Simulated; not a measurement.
## GaP (F-43m), symmetry broken, then relaxed

All numbers below come from an electronic-structure code, DFT PBEsol, scalar-relativistic, plane waves, PAW. Settings: plane waves to 420 eV, k-mesh 6×6×4 (Γ-centred), Gaussian smearing 0.05 eV. No spin polarisation. Energies are free energies at this smearing, counted from the undisturbed cell; pressure is positive in compression.

Zero of the scan (relaxed at this level):

```
Ga P
1.0
     0.00000   -2.71923   -2.71923
     0.00000    2.71923   -2.71923
     5.43845    0.00000    0.00000
Ga P
2 2
Direct
  0.50000 0.50000 0.50000
  0.00000 0.00000 0.00000
  0.00000 0.50000 0.25000
  0.50000 0.00000 0.75000
```

The atoms are displaced (Å, in the unstrained cell):

| atom | ux | uy | uz |
| --- | --- | --- | --- |
| Ga1 | -0.053 | -0.087 | -0.323 |
| Ga2 | -0.695 | -0.227 | -0.126 |
| P3 | 0.662 | -0.353 | 0.285 |
| P4 | 0.085 | 0.667 | 0.164 |

The cell is strained by (-0.0043, 0.0851, 0.0498, 0.2694, 0.2053, -0.0792) (xx, yy, zz, yz, xz, xy; engineering shear). Cell and atoms are then relaxed.

**Question.** Does the relaxation return to the undisturbed structure?

**Answer.** Yes (up to a choice of domain or origin): same space group and volume, and an energy 0.0 meV/atom from it. The disturbance itself cost 3034.2 meV/atom. The final space group reads F-43m (tolerance 0.05 Å) and the volume changes by 0.01 %.

Final structure:

```yaml
crystal:
  lattice:
    - [0.00006, -2.72165, -2.72151]
    - [-0.00016, 2.72115, -2.72101]
    - [5.43040, -0.00077, 0.00136]
  atoms:
    - { symbol: Ga, position: [0.49999, 0.49995, 0.49999] }
    - { symbol: Ga, position: [0.00002, 0.99999, 0.99998] }
    - { symbol: P, position: [0.99998, 0.50005, 0.25002] }
    - { symbol: P, position: [0.50001, 0.00001, 0.75001] }
```

The relaxation, step by step (energy from the first step; small jumps at an unchanged geometry come where the plane waves are selected anew for the new cell):

| step | ΔE (meV/atom) | largest force component (eV/Å) | pressure (GPa) |
| --- | --- | --- | --- |
| 1 | 0.0 | 29.454 | 29.04 |
| 2 | -1806.4 | 7.745 | 4.95 |
| 3 | -2139.2 | 4.041 | 1.41 |
| 4 | -2369.9 | 2.324 | 2.46 |
| 5 | -2532.2 | 1.829 | 2.54 |
| 6 | -2710.1 | 1.413 | 0.21 |
| 7 | -2863.4 | 1.298 | -1.24 |
| 8 | -2984.1 | 1.007 | -1.45 |
| 9 | -3030.3 | 0.032 | -0.40 |
| 10 | -3030.7 | 0.004 | -0.07 |
| 11 | -3034.0 | 0.002 | 0.19 |
| 12 | -3034.2 | 0.000 | 0.00 |
| 13 | -3034.3 | 0.000 | 0.00 |

Cost: 3 runs of about 4.9 core-minutes in all, on Arm Neoverse V1 (shared hosts).